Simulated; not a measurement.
# TiAl3 (I4/mmm): notebook, part 2 of 2

## 3. Relaxation of cell and atoms, PBEsol, target pressure 20 GPa, at which the enthalpy is minimised

The input, input.yaml:

```yaml
crystal:
  lattice:
    - [-1.9111067713, 1.9111067713, 4.2806687947]
    - [1.9111067713, -1.9111067713, 4.2806687947]
    - [1.9111067713, 1.9111067713, -4.2806687947]
  atoms:
    - { symbol: Ti, position: [0.0, 0.0, 0.0] }
    - { symbol: Al, position: [0.25, 0.75, 0.5] }
    - { symbol: Al, position: [0.75, 0.25, 0.5] }
    - { symbol: Al, position: [0.5, 0.5, 0.0] }
hamiltonian:
  xc: pbesol
  pseudopotentials: { kind: paw }
kpoints:
  mp_grid: { grid: [10, 10, 10] }
scf:
  occupations: { method: fermi_dirac, width: 0.05 }
output:
  forces: true
  stress: true
  eigenvalues: true
relax:
  f_tol: 0.01
  max_steps: 40
  cell: { stress_tol: 0.05, p_target: 20.0 }
```

Potentials or basis: built-in PAW.

Run with:

```sh
$ dft run input.yaml --threads 2 --pin off --max-ram 5632MiB --backend cpu --events-out ev --progress --plain --runs-dir out
```

Output:

```text
Warning: RAYON_NUM_THREADS=2 ignored (pool sized by the plan → 2); use --threads N
Engine: dft, aarch64-unknown-linux-gnu
Pseudopotentials: kind: paw
Pseudopotential: Ti, paw, valence charge 12, recommended cutoff 420 eV (normal), Ti.paw
Pseudopotential: Al, paw, valence charge 3, recommended cutoff 420 eV (normal), Al.paw
Functional definition: PBEsol
  exchange = pbesol_x
  correlation = pbesol_c
Crystal: 4 atoms, lattice volume = 62.538 Å³
Basis set: ecut = 420 eV, 1203 PW (Γ), exchange–correlation on 72×72×72 points (8 copies of the dense FFT grid, shifted against one another)
Bands: 15, of which v1, the nominal top of the filled ones, is band 11 counted from 1 (10 counted from 0)
Symmetry: 16 space group operations
Space group: I4/mmm (ITA 139), of the structure as read, at distance tolerance 4.0e-5 Å
k-points: 102 of 1000
Non-local potential: Ti, projectors of the file, l = 0: 3, l = 1: 2, l = 2: 3, l = 3: 1
Non-local potential: Al, projectors of the file, l = 0: 2, l = 1: 2, l = 2: 1
PAW form: soft (Blöchl's): semilocal exchange-correlation on the pseudo side does not see the compensation charge
PAW frozen core: Ti, regenerated for the run's functional, and the local potential with it (the file was generated under x = pbe(κ = 0.804, μ = 0.2195149727645171), c = pbe(β = 0.06672455060314922))
PAW frozen core: Al, regenerated for the run's functional, and the local potential with it (the file was generated under x = pbe(κ = 0.804, μ = 0.2195149727645171), c = pbe(β = 0.06672455060314922))
PAW one-centre angular grid: Ti, 590 points (default); XC on 64 Gauss nodes
PAW one-centre angular grid: Al, 110 points (default); XC on 64 Gauss nodes
[... 116 lines left out ...]
  E_paw        = -2389.468045  (= ΣΔE_a)
  E_vpaw       = -184.608628  (= ΣTr[D̂ρ^β])
  E_aug_tail   = 0.000113  (compensation charges beyond the density's cutoff)
  E_ewald      = -1221.603217
  E_core_change = 0.196801  (= ΣΔE_core)
  E_smearing   = -0.012043  (= −TS)
  E_closure    = -0.000000  (closes the sum)
  Σ components = -4048.723456   (vs F -4048.723456, Δ=0.00e0)
--- Forces (eV/Å), atoms counted from 1 ---
  atom   1  Ti     0.00000000     0.00000000     0.00000000
  atom   2  Al     0.00000000    -0.00000000     0.00000000
  atom   3  Al    -0.00000000     0.00000000     0.00000000
  atom   4  Al    -0.00000000     0.00000000     0.00000000
  max |Σ_I F_I| component: 5.20e-18 eV/Å
--- Stress (GPa, compression-positive) ---
       20.000138       0.000000       0.000000
        0.000000      20.000138      -0.000000
        0.000000       0.000000      19.998591
  P = ⅓ Tr σ = 19.9996 GPa (199.996 kbar)
--- Band table (eV; the first three rows and the last of 102) ---
  k-point 0: bands = ["-44.4219", "-20.8960", "-20.8960", "-20.8194", "0.4755", "8.3496", "8.5568", "9.5940", "9.9465", "9.9465", "12.2900", "13.3988", "13.3988", "13.5978", "14.7519"]
  k-point 1: bands = ["-44.4214", "-20.9013", "-20.9003", "-20.8187", "0.7076", "8.3367", "8.5449", "9.3988", "9.4179", "10.0518", "11.3971", "13.4379", "13.6243", "13.6740", "15.1439"]
  k-point 2: bands = ["-44.4199", "-20.9143", "-20.9115", "-20.8168", "1.3889", "7.9205", "8.3853", "9.0280", "9.0699", "9.9632", "10.1393", "13.4867", "13.8494", "13.9378", "15.3367"]
  k-point 101: bands = ["-44.4217", "-20.8966", "-20.8966", "-20.8267", "2.2924", "3.2457", "9.0455", "10.4744", "10.4744", "11.0072", "12.0860", "12.0860", "12.4546", "14.6653", "17.4144"]
--- Relaxed structure (5 steps of the walk, 5 accepted, 2 SCFs on fresh bases) ---
  F+E_penalty+E_count = -4048.72345575 eV   max|allowed force component| = 1.431e-17 eV/Å   (the final SCF, on the basis selected at the relaxed cell)
  cell:  # Å, volume = 54.3187 Å³
    - [-1.8253318906619886, 1.8253318906619886, 4.07573297015279]
    - [1.8253318906619886, -1.8253318906619886, 4.07573297015279]
    - [1.8253318906619886, 1.8253318906619886, -4.07573297015279]
  atoms:
    - { symbol: Ti, position: [6.284625236279354e-36, 6.769477654156933e-35, 6.554352687391526e-35] }
    - { symbol: Al, position: [0.25, 0.75, 0.5] }
    - { symbol: Al, position: [0.75, 0.25, 0.5] }
    - { symbol: Al, position: [0.5, 0.5, 7.67204266368003e-35] }
```

Wall time 18 s (2 threads of Arm Neoverse V2, shared host); peak memory 0.43 GiB.

What came out:

```
Free energy                                            : -4048.7235 eV
Relaxed volume                                         : 13.58 Å³/atom
Relaxed cell                                           : a = 4.824 Å, b = 4.824 Å, c = 4.824 Å, α = 135.54°, β = 135.54°, γ = 64.70°
Space group after relaxing (to 0.05 Å)                 : I4/mmm (No. 139)
Energy change on relaxing (the enthalpy is what falls) : +110.6 meV/atom
Ionic steps                                            : 7
Pressure after relaxing                                : 20.0 GPa
Band gap on the k mesh                                 : none (metal or under the smearing width)
```

Step by step:
| step | energy change (eV) | largest force (eV/Å) | volume (Å³) |
| --- | --- | --- | --- |
| 1 | 0.0000 | 0.0000 | 62.54 |
| 2 | 0.3902 | 0.0000 | 54.75 |
| 3 | 0.4487 | 0.0000 | 54.26 |
| 4 | 0.4390 | 0.0000 | 54.33 |
| 5 | 0.4402 | 0.0000 | 54.33 |
| 6 | 0.4422 | 0.0000 | 54.32 |
| 7 | 0.4422 | 0.0000 | 54.32 |

Final structure:
```
Ti Al
1.0
    -1.82533    1.82533    4.07573
     1.82533   -1.82533    4.07573
     1.82533    1.82533   -4.07573
Ti Al
1 3
Cartesian
  0.0000 0.0000 0.0000
  1.8253 0.0000 2.0379
  0.0000 1.8253 2.0379
  0.0000 0.0000 4.0757
```

Caveat: the plane-wave basis is chosen anew once the cell has moved, so the energies of steps on either side of that aren't comparable; the PAW data sets come from PBE, with cores solved anew for the run's functional, which leaves a small shift of forces and pressure.

## 4. Relaxation of cell and atoms, PBEsol, target pressure 30 GPa, at which the enthalpy is minimised

input.yaml: that of step 3 with these lines changed.

```diff
@@ -21,2 +21,6 @@
   eigenvalues: true
+  write_density: true
+  write_potential: true
+  elf: true
+  volumetric_format: npy
 relax:
@@ -24,2 +28,2 @@
   max_steps: 40
-  cell: { stress_tol: 0.05, p_target: 20.0 }
+  cell: { stress_tol: 0.05, p_target: 30.0 }
```

Run with:

```sh
$ dft run input.yaml --threads 2 --pin off --max-ram 5632MiB --backend cpu --events-out ev --progress --plain --runs-dir out
```

Wall time 21 s (2 threads of Arm Neoverse V2, shared host); peak memory 0.44 GiB.

It converged, with:

- Free energy: -4048.3186 eV
- Relaxed volume: 12.93 Å³/atom
- Relaxed cell: a = 4.745 Å, b = 4.745 Å, c = 4.745 Å, α = 135.52°, β = 135.52°, γ = 64.73°
- Space group after relaxing (to 0.05 Å): I4/mmm (No. 139)
- Energy change on relaxing (the enthalpy is what falls): +211.8 meV/atom
- Ionic steps: 8
- Pressure after relaxing: 30.0 GPa
- Band gap on the k mesh: none (metal or under the smearing width)

The path:
| step | energy change (eV) | largest force (eV/Å) | volume (Å³) |
| --- | --- | --- | --- |
| 1 | 0.0000 | 0.0000 | 62.54 |
| 2 | 0.4430 | 0.0000 | 54.30 |
| 3 | 0.9685 | 0.0000 | 51.08 |
| 4 | 0.8365 | 0.0000 | 51.75 |
| 5 | 0.8434 | 0.0000 | 51.72 |
| 6 | 0.8448 | 0.0000 | 51.72 |
| 7 | 0.8471 | 0.0000 | 51.70 |
| 8 | 0.8471 | 0.0000 | 51.70 |

Final structure:
```
CELL_PARAMETERS angstrom
-1.79592 1.79592 4.00773
1.79592 -1.79592 4.00773
1.79592 1.79592 -4.00773
ATOMIC_POSITIONS crystal
Ti 0.00000 0.00000 0.00000
Al 0.25000 0.75000 0.50000
Al 0.75000 0.25000 0.50000
Al 0.50000 0.50000 0.00000
```

Levels at points of the mesh, in eV from the Fermi level:
```csv
k point,band 7,band 8,band 9,band 10,band 11,band 12,band 13,band 14,band 15
"(0.00, 0.00, 0.00)",-2.82,-1.85,-1.43,-1.43,1.00,2.21,2.21,2.30,3.78
"(0.00, 0.00, -0.50)",-4.69,-4.23,-2.79,-2.29,-1.21,2.31,2.49,3.13,3.55
"(0.00, -0.50, 0.00)",-4.08,-2.85,-1.21,-0.38,0.60,2.34,2.43,3.38,3.53
"(-0.50, -0.50, -0.50)",-2.39,-0.81,-0.81,-0.35,0.77,0.77,1.18,3.43,6.58
```

Caveat: the volume moved by over 15 %; the plane-wave basis is chosen anew once the cell has moved, so the energies of steps on either side of that aren't comparable; the PAW data sets come from PBE, with cores solved anew for the run's functional, which leaves a small shift of forces and pressure.

## 5. The runs side by side

```csv
cell,target pressure (GPa),gap on the mesh (eV),pressure (GPa)
relaxed to 10 GPa,10,none,10.0
relaxed to 20 GPa,20,none,20.0
relaxed to 30 GPa,30,none,30.0
```

Alike in all rows: task relaxation of cell and atoms; level PBEsol; potentials or basis built-in PAW; no spin polarisation; k mesh 10 × 10 × 10; cutoff (eV) 420; smearing fermi-dirac 0.05 eV.

Caveats: the plane-wave basis is chosen anew once the cell has moved, so the energies of steps on either side of that aren't comparable; the PAW data sets come from PBE, with cores solved anew for the run's functional, which leaves a small shift of forces and pressure; the volume moved by over 15 % (some runs).

Absolute energies hang on the potentials; compare differences alone.
